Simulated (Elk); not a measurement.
CsCl (Pm-3m): what TB-mBJ changes

```xyz
2
Lattice="4.1230 0.0000 0.0000 0.0000 4.1230 0.0000 0.0000 0.0000 4.1230" Properties=species:S:1:pos:R:3 pbc="T T T"
Cs    0.0000    0.0000    0.0000
Cl    2.0615    2.0615    2.0615
```

Unless marked otherwise, the numbers come from LDA, all-electron APW+lo in Elk 11.2.3 with local patches, scalar-relativistic. k mesh 6×6×6, Fermi-Dirac smearing of 0.027 eV, RKmax 7.5. Cell and positions are as listed in the database, not relaxed.

(1) The LDA gap on a 12×12×12 mesh is 4.850 eV. What does the TB-mBJ potential give (12×12×12 mesh)?

(2) How do the optical peaks compare (independent particles; heights depend on the line widths given, and the highest peak can be another feature in each run)?

(3) How do the band masses compare? Directions are Cartesian, branches that no parabola fits are left out, and branches are counted from each run's own edge, so equal numbers needn't be the same band.

(4) On TB-mBJ bands, with local fields and a 8×8×8 mesh, what does TDDFT give with the bootstrap kernel?

(5) How do the TB-mBJ gap and conduction levels move with ln V (eV, read on the k mesh of the ground-state run, against the valence maximum; volume scaled by ±3 % with shape and fractional positions held)?

(6) And with spin-orbit coupling (8×8×8 mesh, c = 1.322)?

Results:

(1) 6.715 eV with c = 1.322; the least direct gap is 6.715 eV.

(2) LDA:

| Property | Result |
| --- | --- |
| Window top | 25 eV |
| Line width | 0.1361 eV |
| Further gaussian width | 0.3 eV |
| Highest loss peak energy x | 21.23 eV |
| Highest loss peak height x | 2.93 |
| Highest eps2 peak energy x | 6.946 eV |
| Highest eps2 peak height x | 4.063 |
| Refractive index at 1 eV, x-polarised | 1.816 |
| Refractive index at 2 eV, x-polarised | 1.842 |

TB-mBJ:

* Window top: 25 eV
* Line width: 0.1088 eV
* Further gaussian width: 0.3 eV
* Highest loss peak energy x: 22.56 eV
* Highest loss peak height x: 3.639
* Highest eps2 peak energy x: 14.23 eV
* Highest eps2 peak height x: 4.819
* Refractive index at 1 eV, x-polarised: 1.645
* Refractive index at 2 eV, x-polarised: 1.658

(3) LDA:

* Band gap: 4.85 eV

| side | k a (r.l.u.) | k b (r.l.u.) | k c (r.l.u.) | direction | number | level from edge (eV) | band mass (mₑ) |
| --- | --- | --- | --- | --- | --- | --- | --- |
| valence | 0 | 0 | 0 | 100 | 3 | 0 | -0.544 |
| valence | 0 | 0 | 0 | 100 | 2 | 0 | -3.9 |
| valence | 0 | 0 | 0 | 100 | 1 | 0 | -3.9 |
| conduction | 0 | 0 | 0 | 100 | 1 | 0 | 0.331 |
| conduction | 0 | 0 | 0 | 100 | 2 | 0.297 | 1.3 |
| valence | 0 | 0 | 0 | 110 | 2 | 0 | -2.72 |
| valence | 0 | 0 | 0 | 110 | 1 | 0 | -3.94 |
| conduction | 0 | 0 | 0 | 110 | 1 | 0 | 0.331 |
| conduction | 0 | 0 | 0 | 110 | 2 | 0.297 | 0.784 |
| conduction | 0 | 0 | 0 | 111 | 1 | 0 | 0.331 |
| conduction | 0 | 0 | 0 | 111 | 2 | 0.297 | 0.562 |

TB-mBJ:

```json
{"Band gap": "6.715 eV"}
```

```
      side  k a (r.l.u.)  k b (r.l.u.)  k c (r.l.u.)  direction  number  level from edge (eV)  band mass (mₑ)
   valence             0             0             0        100       3                     0          -0.878
   valence             0             0             0        100       2                     0              -5
   valence             0             0             0        100       1                     0              -5
conduction             0             0             0        100       1                     0            1.44
conduction             0             0             0        100       2                     0           0.412
   valence             0             0             0        110       2                     0           -3.87
   valence             0             0             0        110       1                     0           -5.05
conduction             0             0             0        110       1                     0           0.886
conduction             0             0             0        110       2                     0           0.501
conduction             0             0             0        111       1                     0            0.64
conduction             0             0             0        111       2                     0            0.64
```

(4) 

```json
{
  "Window top": "25 eV",
  "Line width": "0.1088 eV",
  "Further gaussian width": "0.3 eV",
  "Highest eps2 peak energy x": "7.978 eV",
  "Highest eps2 peak height x": "5.033",
  "Refractive index at 1 eV, x-polarised": "1.615",
  "Refractive index at 2 eV, x-polarised": "1.63"
}
```

(5) 

```json
{
  "Gap slope": "1.658 eV",
  "TB-mBJ c slope": "0.0536"
}
```

```
 name  level slope (eV)
Gamma              1.66
    X              0.17
    M             -0.22
    R              -3.8
```

(6) The gap on the mesh becomes 6.647 eV (second variation, which gives heavy p splittings somewhat low).

Known limits: no spin-orbit coupling on heavy atoms; TB-mBJ has no energy functional, levels alone carry meaning; semilocal gaps are low, and what follows the gap (onsets, screening, light masses) shifts with it; this read-out of Elk was held against a second program or published values on a few crystals only; spectra summed at the mesh points alone; TB-mBJ tends to narrow bands, so its masses often come out heavy; local fields cut at few waves; the program warns of few empty states or of its linearisation energies.

Timing: 11 timed runs behind this (inputs of 2 atoms) needed 6.2 s to 4.1 min of wall time each (median 17 s), on one thread of Arm Neoverse V1. Launch command: `OMP_NUM_THREADS=1 elk`. The hosts were shared with other jobs.
